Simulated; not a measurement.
Run this with the program, Python API and show what comes out.

Script `cscah3_drho.py`:
```python
import warnings

import dft as az
import numpy as np

vectors0 = np.array([
    [4.62119, 0.0, 0.0],
    [0.0, 4.62119, 0.0],
    [0.0, 0.0, 4.62119],
])
sites = [
    ("Cs", (0.0, 0.0, 0.0)),
    ("Ca", (0.5, 0.5, 0.5)),
    ("H", (0.5, 0.0, 0.5)),
    ("H", (0.0, 0.5, 0.5)),
    ("H", (0.5, 0.5, 0.0)),
]


def make_crystal(cell):
    crystal = az.Crystal(lattice=az.Lattice.of(cell))
    for symbol, position in sites:
        crystal = crystal.atom(symbol, position)
    return crystal

warnings.simplefilter("ignore", az.DeckWarning)

def solve(crystal):
    return (
        crystal.calculation()
        .functional(az.Functional.PBESOL)
        .occupations("Methfessel-Paxton", width=0.1)
        .basis(460, grid_basis="typed")
        .kpoints(4, 4, 4)
        .density()
        .run(threads=1)
    )


whole = solve(make_crystal(vectors0))
difference = whole.density().channels[0].density_e_per_ang3.copy()
binding = whole.report["free_energy_ev"]
for element in ["Cs", "Ca", "H"]:
    part = az.Crystal(lattice=az.Lattice.of(vectors0))
    for symbol, position in sites:
        if symbol == element:
            part = part.atom(symbol, position)
    alone = solve(part)
    difference -= alone.density().channels[0].density_e_per_ang3
    binding -= alone.report["free_energy_ev"]
    print(f"{element} sublattice: {alone.report['n_electrons']:g} electrons, {alone.report['n_iterations']} iterations")

voxel = abs(np.linalg.det(vectors0)) / difference.size
print(f"energy of the crystal less its unpolarised sublattices: {binding / len(sites):.4f} eV/atom")
print(f"net charge of the difference {difference.sum() * voxel:.5f} e, charge moved {0.5 * np.abs(difference).sum() * voxel:.3f} e")
print(f"extremes {difference.min():.4f} and {difference.max():.4f} e/A^3")
for (symbol, position) in sites:
    index = tuple(int(round(p * n)) % n for p, n in zip(position, difference.shape))
    print(f"  change of the pseudo-density at the grid point nearest {symbol}: {difference[index]:+.4f} e/A^3")
```

Running `python cscah3_drho.py` prints:
```text
Cs sublattice: 9 electrons, 4 iterations
Ca sublattice: 10 electrons, 5 iterations
H sublattice: 3 electrons, 6 iterations
energy of the crystal less its unpolarised sublattices: -2.4230 eV/atom
net charge of the difference 0.00000 e, charge moved 1.020 e
extremes -0.0406 and 0.5572 e/A^3
  change of the pseudo-density at the grid point nearest Cs: -0.0141 e/A^3
  change of the pseudo-density at the grid point nearest Ca: -0.0406 e/A^3
  change of the pseudo-density at the grid point nearest H: +0.5572 e/A^3
  change of the pseudo-density at the grid point nearest H: +0.5572 e/A^3
  change of the pseudo-density at the grid point nearest H: +0.5572 e/A^3
```

Densities and potentials on the grid are those of the valence electrons, and inside the cores they hang on the potentials used. This cell is a computed structure, which may not be the phase found in nature. Charge moved counts every rearrangement, bonding and polarisation too, and is no transfer between atoms; the bare sublattices are artificial references. Values near the nuclei depend on the potentials. Run time: 3.5 s on 1 thread of Arm Neoverse V1, on a shared host, peak memory 0.38 GiB.

(Lines on the test bed's own set-up are left out of the output.)
